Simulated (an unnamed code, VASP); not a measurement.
# MoPO5: VASP beside the unnamed code, part 2 of 2

One calculation is typed for both programs; each brings its own data sets. How far apart do they land? The two relaxations start from unlike cells of this crystal (the structure described is the unnamed code's start), so only their ends are compared.

VASP 6.6.1 and the unnamed code.

So far: Starting point; the unnamed code: relaxation of cell and atoms, PBEsol, DFT+U.

## Step 3: VASP: relaxation of cell and atoms, PBEsol, DFT+U

Level of this step: PBEsol, DFT+U (Mo d 4.38 eV), spin-polarised from a ferromagnetic start; plane waves and PAW (Mo_sv, P, O) (VASP).

Its own start cell and the same functional, mesh and smearing now go to VASP, with its own data sets.

Lines of VASP's logs that name or quote its potential files are left out.

Input file INCAR:

```
SYSTEM = MoPO5
PREC = Accurate
ENCUT = 600
EDIFF = 1E-07
NELM = 200
ISMEAR = 0
SIGMA = 0.02
LREAL = .FALSE.
ALGO = Normal
GGA = PS
NBANDS = 71
ISPIN = 2
MAGMOM = 0.42 0.42 0.01 0.01 0.01 0.01 0.01 0.01 -0.07 -0.07 0.01 0.01 0.01 0.01
LDAU = .TRUE.
LDAUTYPE = 2
LDAUL = 2 -1 -1
LDAUU = 4.38 0 0
LDAUJ = 0 0 0
LDAUPRINT = 1
LASPH = .TRUE.
LMAXMIX = 4
LORBIT = 11
LWAVE = .FALSE.
LCHARG = .FALSE.
ISIF = 3
IBRION = 2
NSW = 80
EDIFFG = -0.005
GGA_COMPAT = .FALSE.
NELMIN = 4
KPAR = 4
```

Input file POSCAR:

```
MoPO5
1.0
    6.2684199639     -0.0000007874      0.0000000000
    0.0000007874      6.2684199639      0.0000000000
    0.0000000000      0.0000000000      4.0690317150
Mo P O
2 2 10
Direct
    0.0000000000      0.4999999194      0.7966970468
    0.5000000000      0.9999999194      0.2033029532
    0.5000000000      0.4999999194      0.5000000000
    0.0000000000      0.9999999194      0.5000000000
    0.6927637904      0.5583143870      0.7159016087
    0.0583144676      0.8072361290      0.7159016087
    0.9416855324      0.1927637098      0.7159016087
    0.3072362096      0.4416854518      0.7159016087
    0.5000000000      0.9999999194      0.7798662779
    0.0000000000      0.4999999194      0.2201337221
    0.1927637904      0.0583143870      0.2840983913
    0.5583144676      0.3072361290      0.2840983913
    0.4416855324      0.6927637098      0.2840983913
    0.8072362096      0.9416854518      0.2840983913
```

Input file KPOINTS:

```
Automatic mesh
0
Gamma
4 4 6
0 0 0
```

PAW data sets: Mo_sv, P and O (PBE family, release 64).

Started as:

```
$ mpirun -np 4 vasp_std
```

Numbers of over 12 decimals in the logs are rounded to 6 here.

Output:

```text
[banner, memory and clock lines left out]
running    4 mpi-ranks, on    1 nodes
 distrk:  each k-point on    1 cores,    4 groups
 distr:  one band on    1 cores,    1 groups

 POSCAR found type information on POSCAR MoP O
 POSCAR found :  3 types and      14 ions
|                                                                             |
|               ----> ADVICE to this user running VASP <----                  |
|                                                                             |
|     You enforced a specific xc type in the INCAR file but a different       |
|     [... a line on the potential file left out ...]
|     I HOPE YOU KNOW WHAT YOU ARE DOING!                                     |
|                                                                             |

 LDA part: xc-table for (Slater+PW92), standard interpolation
 POSCAR, INCAR and KPOINTS ok, starting setup
 FFT: planning ... GRIDC
 FFT: planning ... GRID_SOFT
 FFT: planning ... GRID
 WAVECAR not read
 entering main loop
       N       E                     dE             d eps       ncg     rms          rms(c)
DAV:   1     0.855363772739E+03    0.85536E+03   -0.60867E+04  6944   0.151E+03
DAV:   2    -0.779789513517E+02   -0.93334E+03   -0.89908E+03  8064   0.392E+02
DAV:   3    -0.126438128659E+03   -0.48459E+02   -0.47921E+02  8193   0.909E+01
DAV:   4    -0.126935019639E+03   -0.49689E+00   -0.49552E+00  8208   0.984E+00
DAV:   5    -0.126939926020E+03   -0.49064E-02   -0.49051E-02  7910   0.967E-01    0.744E+01
DAV:   6    -0.108304285958E+03    0.18636E+02   -0.72023E+01  7241   0.415E+01    0.233E+01
DAV:   7    -0.108177259689E+03    0.12703E+00   -0.97133E+00  7560   0.174E+01    0.203E+01
DAV:   8    -0.107537028107E+03    0.64023E+00   -0.89383E-01  7581   0.623E+00    0.761E+00
DAV:   9    -0.107565396669E+03   -0.28369E-01   -0.43988E-01  7798   0.309E+00    0.221E+00
DAV:  10    -0.107543378575E+03    0.22018E-01   -0.42231E-02  8188   0.127E+00    0.710E-01
DAV:  11    -0.107546491062E+03   -0.31125E-02   -0.17423E-02  7804   0.546E-01    0.395E-01
DAV:  12    -0.107546446632E+03    0.44431E-04   -0.16475E-03  8379   0.249E-01    0.182E-01
DAV:  13    -0.107546473306E+03   -0.26674E-04   -0.43980E-04  7517   0.880E-02    0.816E-02
DAV:  14    -0.107546494642E+03   -0.21336E-04   -0.24152E-05  7979   0.264E-02    0.379E-02
DAV:  15    -0.107546495595E+03   -0.95359E-06   -0.11209E-05  7913   0.189E-02    0.127E-02
DAV:  16    -0.107546495695E+03   -0.99601E-07   -0.29761E-06  8002   0.772E-03    0.698E-03
DAV:  17    -0.107546495675E+03    0.20167E-07   -0.16468E-07  5941   0.223E-03
   1 F= -.10754650E+03 E0= -.10754650E+03  d E =-.107546E+03  mag=     2.0000
[... from here on, the cycles between the ionic steps are left out ...]
   2 F= -.10754650E+03 E0= -.10754650E+03  d E =-.182191E-05  mag=     2.0000
   3 F= -.10754650E+03 E0= -.10754650E+03  d E =-.764583E-05  mag=     2.0000
   4 F= -.10754652E+03 E0= -.10754652E+03  d E =-.118735E-04  mag=     2.0000
   5 F= -.10754652E+03 E0= -.10754652E+03  d E =-.160979E-04  mag=     2.0000
   6 F= -.10754652E+03 E0= -.10754652E+03  d E =-.174674E-04  mag=     2.0000
   7 F= -.10754652E+03 E0= -.10754652E+03  d E =-.179662E-04  mag=     2.0000
   8 F= -.10754653E+03 E0= -.10754653E+03  d E =-.739223E-05  mag=     2.0000
 ZBRENT: can't locate minimum, use default step
 trial-energy change:   -0.000007  1 .order   -0.000007   -0.000008   -0.000007
 step:   0.6397(harm=  1.4162)  dis= 0.00094  next Energy=  -107.546555 (dE=-0.333E-04)
 bond charge predicted
       N       E                     dE             d eps       ncg     rms          rms(c)
DAV:   1    -0.107546583051E+03   -0.54289E-04   -0.10987E-02  6816   0.464E-01    0.501E-02
DAV:   2    -0.107546558424E+03    0.24627E-04   -0.24537E-04  7498   0.786E-02    0.378E-02
DAV:   3    -0.107546550072E+03    0.83519E-05   -0.13206E-05  7836   0.189E-02    0.156E-02
DAV:   4    -0.107546546370E+03    0.37020E-05   -0.64550E-06  7863   0.122E-02    0.105E-02
DAV:   5    -0.107546545761E+03    0.60947E-06   -0.90884E-07  8221   0.533E-03    0.595E-03
DAV:   6    -0.107546545463E+03    0.29746E-06   -0.15961E-07  5572   0.215E-03    0.184E-03
DAV:   7    -0.107546545386E+03    0.77733E-07   -0.23555E-08  3604   0.860E-04
   9 F= -.10754655E+03 E0= -.10754655E+03  d E =-.240988E-04  mag=     2.0000
 curvature:  -2.01 expect dE=-0.258E-04 dE for cont linesearch -0.576E-05
 trial: gam=-0.23968 g(F)=  0.499E-05 g(S)=  0.789E-05 ort = 0.249E-04 (trialstep = 0.256E+00)
 search vector abs. value=  0.134E-04
 reached required accuracy - stopping structural energy minimisation
```

OUTCAR, selected parts (step 3):

```text
ion  position               nearest neighbor table
   1  0.000  0.500  0.797-  10 1.72   8 1.99   7 1.99   5 1.99   6 1.99  10 2.35
   2  0.500  1.000  0.203-   9 1.72  13 1.99  14 1.99  11 1.99  12 1.99   9 2.35
   3  0.500  0.500  0.500-  12 1.54   8 1.54  13 1.54   5 1.54
   4  0.000  1.000  0.500-   6 1.54   7 1.54  14 1.54  11 1.54
   5  0.693  0.558  0.716-   3 1.54   1 1.99
   6  0.058  0.807  0.716-   4 1.54   1 1.99
   7  0.942  0.193  0.716-   4 1.54   1 1.99
   8  0.307  0.442  0.716-   3 1.54   1 1.99
   9  0.500  1.000  0.780-   2 1.72   2 2.35
  10  0.000  0.500  0.220-   1 1.72   1 2.35
  11  0.193  0.058  0.284-   4 1.54   2 1.99
  12  0.558  0.307  0.284-   3 1.54   2 1.99
  13  0.442  0.693  0.284-   3 1.54   2 1.99
  14  0.807  0.942  0.284-   4 1.54   2 1.99

  LATTYP: Found a simple tetragonal cell.
 ALAT       =     6.2684199639
 C/A-ratio  =     0.6491319564

 Subroutine GETGRP returns: Found  8 space group operations
 (whereof  4 operations were pure point group operations)

The static configuration has the point symmetry S_4 .
 The point group associated with its full space group is C_4h.

 Found     24 irreducible k-points:

   k-points           NKPTS =     24   k-points in BZ     NKDIM =     24   number of bands    NBANDS=     71

   dimension x,y,z NGX =    50 NGY =   50 NGZ =   36
   dimension x,y,z NGXF=   100 NGYF=  100 NGZF=   72

   ENCUT  =  600.0 eV  44.10 Ry    6.64 a.u.  12.52 12.52  8.13*2*pi/ulx,y,z

   NELECT =      98.0000    total number of electrons

 k-points in reciprocal lattice and weights: Automatic mesh
   0.00000000  0.00000000  0.00000000       0.010
   0.25000000  0.00000000  0.00000000       0.042
   0.50000000  0.00000000  0.00000000       0.021
   0.25000000  0.25000000  0.00000000       0.042
   0.50000000  0.25000000  0.00000000       0.042
   0.50000000  0.50000000  0.00000000       0.010
   0.00000000  0.00000000  0.16666667       0.021
   0.25000000  0.00000000  0.16666667       0.083
   0.50000000  0.00000000  0.16666667       0.042
[...]
0.50000000  0.25000000  0.50000000       0.042
   0.50000000  0.50000000  0.50000000       0.010

atom =   1  type =  1  l = 2

 onsite density matrix

spin component  1

  0.8695  0.0000 -0.0000 -0.0000  0.1704
  0.0000  0.3012 -0.0000  0.0000  0.0000
 -0.0000 -0.0000  0.4491 -0.0000 -0.0000
 -0.0000  0.0000 -0.0000  0.3012  0.0000
  0.1704  0.0000 -0.0000  0.0000  0.3748

spin component  2

  0.1348  0.0000  0.0000  0.0000 -0.0411
  0.0000  0.2553  0.0000 -0.0000 -0.0000
  0.0000  0.0000  0.4242 -0.0000 -0.0000
  0.0000 -0.0000 -0.0000  0.2553  0.0000
 -0.0411 -0.0000 -0.0000  0.0000  0.2955

 occupancies and eigenvectors

  o =  0.1249  v =  0.0000  0.0000  0.0000  0.0000  0.0000 -0.9721  0.0000  0.0000  0.0000 -0.2344      0.0000  0.0000  0.0000  0.0000  0.0000  0.0000  0.0000  0.0000  0.0000  0.0000
  o =  0.2553  v =  0.0000  0.0000  0.0000  0.0000  0.0000  0.0000  0.0000 -0.0000  1.0000  0.0000      0.0000  0.0000  0.0000  0.0000  0.0000  0.0000  0.0000  0.0000  0.0000  0.0000
  o =  0.2553  v =  0.0000  0.0000  0.0000  0.0000  0.0000  0.0000  1.0000 -0.0000 -0.0000  0.0000      0.0000  0.0000  0.0000  0.0000  0.0000  0.0000  0.0000  0.0000  0.0000  0.0000
  o =  0.3012  v =  0.0000 -0.0000 -0.0000  1.0000  0.0000  0.0000  0.0000  0.0000  0.0000  0.0000      0.0000  0.0000  0.0000  0.0000  0.0000  0.0000  0.0000  0.0000  0.0000  0.0000
  o =  0.3012  v =  0.0000 -1.0000 -0.0000 -0.0000  0.0000  0.0000  0.0000  0.0000  0.0000  0.0000      0.0000  0.0000  0.0000  0.0000  0.0000  0.0000  0.0000  0.0000  0.0000  0.0000
  o =  0.3054  v =  0.0000  0.0000  0.0000  0.0000  0.0000 -0.2344  0.0000 -0.0000 -0.0000  0.9721      0.0000  0.0000  0.0000  0.0000  0.0000  0.0000  0.0000  0.0000  0.0000  0.0000
  o =  0.3218  v = -0.2971  0.0000 -0.0000 -0.0000  0.9549  0.0000  0.0000  0.0000  0.0000  0.0000      0.0000  0.0000  0.0000  0.0000  0.0000  0.0000  0.0000  0.0000  0.0000  0.0000
  o =  0.4242  v =  0.0000  0.0000  0.0000  0.0000  0.0000  0.0000  0.0000  1.0000  0.0000  0.0000      0.0000  0.0000  0.0000  0.0000  0.0000  0.0000  0.0000  0.0000  0.0000  0.0000
  o =  0.4491  v =  0.0000 -0.0000  1.0000  0.0000  0.0000  0.0000  0.0000  0.0000  0.0000  0.0000      0.0000  0.0000  0.0000  0.0000  0.0000  0.0000  0.0000  0.0000  0.0000  0.0000
[...]
o =  0.9225  v = -0.9549  0.0000  0.0000  0.0000 -0.2971  0.0000  0.0000  0.0000  0.0000  0.0000      0.0000  0.0000  0.0000  0.0000  0.0000  0.0000  0.0000  0.0000  0.0000  0.0000

 average (electrostatic) potential at core
       1 -79.0961       2 -79.0961       3 -85.7988       4 -85.7988       5 -70.9385
       6 -70.9385       7 -70.9385       8 -70.9385       9 -71.4392      10 -71.4392
      11 -70.9385      12 -70.9385      13 -70.9385      14 -70.9385

 E-fermi :   4.1942

 spin component 1
 k-point     1 :       0.0000    0.0000    0.0000
  band No.  band energies     occupation
    ...
     46       2.0093      1.00000
     47       2.0093      1.00000
     48       2.6035      1.00000
     49       3.2952      1.00000
     50       3.9238      1.00000
     51       6.1796      0.00000
     52       6.1796      0.00000
     53       6.1858      0.00000
     54       6.1858      0.00000
     55       6.8594      0.00000
    ...

 k-point     2 :       0.2500    0.0000    0.0000
  band No.  band energies     occupation
    ...
     46       1.9756      1.00000
     47       2.0732      1.00000
     48       2.5824      1.00000
     49       3.4683      1.00000
     50       3.9509      1.00000
     51       5.9760      0.00000
     52       5.9761      0.00000
     53       6.1765      0.00000
     54       6.1792      0.00000
     55       6.9872      0.00000
    ...

 k-point     3 :       0.5000    0.0000    0.0000
  band No.  band energies     occupation
    ...
     46       1.9805      1.00000
     47       2.3546      1.00000
     48       2.3546      1.00000
     49       3.8114      1.00000
     50       3.8114      1.00000
     51       5.7740      0.00000
     52       5.7740      0.00000
     53       6.1752      0.00000
     54       6.1752      0.00000
     55       7.1874      0.00000
    ...

 k-point     4 :       0.2500    0.2500    0.0000
  band No.  band energies     occupation
    ...
     46       2.0430      1.00000
     47       2.0971      1.00000
     48       2.6003      1.00000
     49       3.4821      1.00000
     50       3.9088      1.00000
     51       5.9650      0.00000
     52       5.9697      0.00000
     53       6.0011      0.00000
     54       6.0017      0.00000
     55       7.0736      0.00000
    ...

 k-point     5 :       0.5000    0.2500    0.0000
  band No.  band energies     occupation
    ...
     46       2.0826      1.00000
     47       2.3805      1.00000
     48       2.4196      1.00000
     49       3.6913      1.00000
     50       3.7376      1.00000
     51       5.7689      0.00000
     52       5.7986      0.00000
     53       5.9931      0.00000
     54       6.0026      0.00000
     55       7.2036      0.00000
    ...

 k-point     6 :       0.5000    0.5000    0.0000
  band No.  band energies     occupation
    ...
     46       2.1402      1.00000
     47       2.5016      1.00000
     48       2.5016      1.00000
     49       3.6131      1.00000
     50       3.6131      1.00000
     51       5.7476      0.00000
     52       5.7476      0.00000
     53       5.8593      0.00000
     54       5.8593      0.00000
     55       7.2413      0.00000
    ...

  Total       -0.0313232     -0.0313232      0.0180778      0.0000012      0.0000000      0.0000000
  in kB       -0.3136111     -0.3136111      0.1809971      0.0000125      0.0000000      0.0000000
  external PRESSURE =      -0.1487417 kB  Pullay stress =       0.0000000 kB

  energy-cutoff  :      600.00
  volume of cell :      160.02
      direct lattice vectors                 reciprocal lattice vectors
     6.269137370 -0.000000940 -0.000000000     0.159511579 -0.000000024  0.000000000
     0.000000940  6.269137370  0.000000000     0.000000024  0.159511579  0.000000000
     0.000000000  0.000000000  4.071637905    -0.000000000 -0.000000000  0.245601407

 POSITION                                       TOTAL-FORCE (eV/Angst)
 -----------------------------------------------------------------------------------
      6.26914      3.13457      3.24332        -0.000000     -0.000000     -0.004757
      3.13457      6.26914      0.82832         0.000000     -0.000000      0.004757
      3.13457      3.13457      2.03582         0.000000     -0.000000      0.000000
      0.00000      6.26914      2.03582        -0.000000     -0.000000      0.000000
      4.34307      3.50009      2.91414         0.002526     -0.000651     -0.000086
      0.36552      5.06063      2.91414        -0.000651     -0.002526     -0.000086
      5.90362      1.20850      2.91414         0.000651      0.002526     -0.000086
      1.92607      2.76905      2.91414        -0.002526      0.000651     -0.000086
      3.13457      6.26914      3.17728        -0.000000     -0.000000      0.001345
      0.00000      3.13457      0.89435         0.000000     -0.000000     -0.001345
      1.20850      0.36552      1.15749         0.002526     -0.000651      0.000086
      3.50009      1.92606      1.15749        -0.000651     -0.002526      0.000086
      2.76905      4.34307      1.15749         0.000651      0.002526      0.000086
      5.06063      5.90362      1.15749        -0.002526      0.000651      0.000086
 -----------------------------------------------------------------------------------
    total drift:                                0.000544      0.002592     -0.000000

  FREE ENERGIE OF THE ION-ELECTRON SYSTEM (eV)
  ---------------------------------------------------
  free  energy   TOTEN  =      -107.5465453856 eV

  energy  without entropy=     -107.5465453856  energy(sigma->0) =     -107.54654539

 reached required accuracy - stopping structural energy minimisation

 total charge
# of ion       s       p       d       tot
------------------------------------------
    1        2.349   6.295   3.603  12.247
    2        2.349   6.295   3.603  12.247
    3        0.903   1.509   0.000   2.411
    4        0.903   1.509   0.000   2.411
    5        1.554   3.608   0.000   5.162
    6        1.554   3.608   0.000   5.162
    7        1.554   3.608   0.000   5.162
    8        1.554   3.608   0.000   5.162
    9        1.584   3.421   0.000   5.005
   10        1.584   3.421   0.000   5.005
   11        1.554   3.608   0.000   5.162
   12        1.554   3.608   0.000   5.162
   13        1.554   3.608   0.000   5.162
   14        1.554   3.608   0.000   5.162
--------------------------------------------------
tot         22.104  51.311   7.205  80.620

 magnetization (x)
# of ion       s       p       d       tot
------------------------------------------
    1        0.007   0.007   0.926   0.941
    2        0.007   0.007   0.926   0.941
    3        0.003   0.006   0.000   0.009
    4        0.003   0.006   0.000   0.009
    5        0.000   0.015   0.000   0.015
    6        0.000   0.015   0.000   0.015
    7        0.000   0.015   0.000   0.015
    8        0.000   0.015   0.000   0.015
    9       -0.001  -0.064   0.000  -0.065
   10       -0.001  -0.064   0.000  -0.065
   11        0.000   0.015   0.000   0.015
   12        0.000   0.015   0.000   0.015
   13        0.000   0.015   0.000   0.015
   14        0.000   0.015   0.000   0.015
--------------------------------------------------
tot          0.019   0.019   1.853   1.890

[... 6 further parts left out ...]
```

## Step 4: Side by side

Known differences besides the potentials themselves: VASP starts from the moments at which the unnamed code ended; U acts on the PAW sphere in VASP and on atomic orbitals in the unnamed code, so only states and trends compare; the cutoff is 420 eV in the unnamed code and 600 eV in VASP; the unnamed code makes its cores anew for this functional, VASP keeps those of its PBE data sets; site moments are counted in spheres of each program's own size. Total energies have different zeros and are not compared.

Both answers:

| quantity | unnamed code | VASP | difference |
| --- | --- | --- | --- |
| volume (Å³) | 163.49 | 160.02 | +2.16 % |
| edge a after relaxation, in the typed setting (Å) | 6.209 | 6.269 | -0.96 % |
| edge c after relaxation, in the typed setting (Å) | 4.241 | 4.072 | +4.16 % |
| total moment (μB) | 2.00 | 2.00 | 0.00 |
| moment on Mo1 (μB) | 0.42 | 0.94 | -0.52 |
| moment on Mo2 (μB) | 0.42 | 0.94 | -0.52 |
| moment on O10 (μB) | -0.07 | -0.07 | 0.00 |
| moment on O9 (μB) | -0.07 | -0.07 | 0.00 |

The total moments and the pattern agree; the site moments differ because the programs count them in spheres of different size.

## Step 5: What came out

```yaml
difference_in_edge_c_after_relaxation_in_the_typed_setting_relaxation_of_cell_and_atoms_pbesol_dft_u: 4.2 %
```

What this shows: The difference in edge c after relaxation, in the typed setting is 4.2 % (relaxation of cell and atoms, PBEsol, DFT+U). What causes the difference of the relaxation of cell and atoms, PBEsol, DFT+U pair stays open here. How closely two codes agree says nothing of how well the functional describes the real material.

[Lines on the potential files, build, host, timing and source positions are cut from VASP's logs without a mark.]

[Logs are printed without paths, hosts, clocks, repeated set-up lines and the standing remarks that a program may print on its own settings, such as how far it seeks lower states.]

[Hosts, paths, dates, database ids (printed as entryN), source tags and the programs' standing remarks are cut or masked in the printed files.]

[VASP runs that did not converge can be left out without a line of their own.]
